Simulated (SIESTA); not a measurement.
**Ti2Pd under changes of volume**

One of the cells (15.999 Å³/atom); the others are scaled copies at fixed shape and fractional positions:

```xyz
3
Lattice="-1.5450 1.5450 5.0270 1.5450 -1.5450 5.0270 1.5450 1.5450 -5.0270" Properties=species:S:1:pos:R:3 pbc="T T T"
Pd    0.0000    0.0000    0.0000
Ti    0.0000    0.0000    6.6356
Ti    0.0000    0.0000    3.4184
```

* Program: SIESTA 5.4.2
* Functional: LDA
* Potentials or basis: PseudoDojo 0.4 standard (LDA files)
* Basis: DZP (energy shift 0.003 Ry; two zetas on semicore shells)
* Grid cutoff: 800 Ry
* Energy shift: 0.003 Ry
* k mesh: 12 × 12 × 12
* Occupations: fermi-dirac, width 0.05 eV
* Spin: no spin polarisation

| volume (Å³/atom) | energy over the lowest point (meV/atom) | pressure (GPa) | largest force (eV/Å) |
| --- | --- | --- | --- |
| 15.039 | 0.46 | 2.1 | 0.809 |
| 15.359 | 0.00 | -1.5 | 0.721 |
| 15.679 | 6.47 | -4.8 | 0.642 |
| 15.999 | ? | ? | ? |
| 16.319 | 37.39 | -10.4 | 0.513 |
| 16.639 | 60.53 | -12.7 | 0.457 |
| 16.959 | 88.12 | -14.8 | 0.408 |

Q: What does the run at 15.999 Å³/atom give?

A: Energy over the lowest point 19.18 meV/atom; pressure -7.8 GPa; largest force 0.575 eV/Å.

Worked out: A Birch-Murnaghan fit of order 3 (a polynomial in V^(-2/3)) to the other rows has its minimum at 15.22 Å³/atom with B0 = V·E''(V) = 174 GPa and B' = 4.4 at fixed shape and positions, which overstates the stiffness. It gives 19.16 meV/atom at 15.999 Å³/atom, against the run's 19.18, and -dE/dV = -7.8 GPa, against -7.8.

Energies are extrapolated to zero smearing.

Caveats: the basis of atomic orbitals isn't converged, which shifts pressures, moduli and gaps.

Run times: 7 timed runs behind this (LDA single point; inputs of 3 atoms) took 3.4 to 4.1 min of wall time each (median 3.6 min), on one thread of Arm Neoverse V2. Launch command of the longest: `siesta Ti2Pd.fdf > Ti2Pd.out 2>&1`. The hosts were shared, so the times are rough.
